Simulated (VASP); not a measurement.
Write the native input for VASP 6.6.1 that does the following.

```yaml
Task: single point
Functional: LDA
Potentials_or_basis: VASP PAW LDA potentials, release 64 (Ti_sv, Ru_pv)
Cutoff: 520 eV
k_mesh: 14 × 14 × 14
Occupations: gaussian, width 0.1 eV
Spin: no spin polarisation
Dipole_correction: no
Further_INCAR_settings: ALGO = Normal; EDIFF = 1e-07; NBANDS = 20
```

The structure of TiRu lies in POSCAR:

```
TiRu
1.0
    3.0215636393      0.0000000000      0.0000000000
    0.0000000000      3.0215636393      0.0000000000
    0.0000000000      0.0000000000      3.0215636393
Ti Ru
1 1
Direct
    0.5000000000      0.5000000000      0.5000000000
    0.0000000000      0.0000000000      0.0000000000
```

The cell isn't the ideal one: relaxed again under DFT LDA, scalar-relativistic, plane waves, PAW.

These files were run (other wordings do the same):

INCAR

```
ALGO = Normal ; EDIFF = 1E-7
ENCUT = 520 ; GGA = CA
ISIF = 2 ; ISMEAR = 0
LASPH = T ; LCHARG = F
LREAL = F ; LWAVE = F
NBANDS = 20 ; NELM = 100
PREC = Accurate ; SIGMA = 0.1
```

KPOINTS

```
k-points
0
Gamma
  14 14 14
```

Potentials or basis: VASP PAW LDA potentials, release 64 (Ti_sv, Ru_pv).

Run with:

```bash
$ cat potpaw_LDA.64/Ti_sv/POTCAR potpaw_LDA.64/Ru_pv/POTCAR > POTCAR
$ mpirun -np 1 vasp_std > vasp.out
```

It gave:

| Quantity | Value |
| --- | --- |
| Pressure | 0.4 GPa |
| Band gap on the k mesh | none (metal or under the smearing width) |

Wall time 22 s on 1 thread of Intel(R) Xeon(R) Platinum 8559C (Emerald Rapids), on a shared host, peak memory 0.18 GiB.
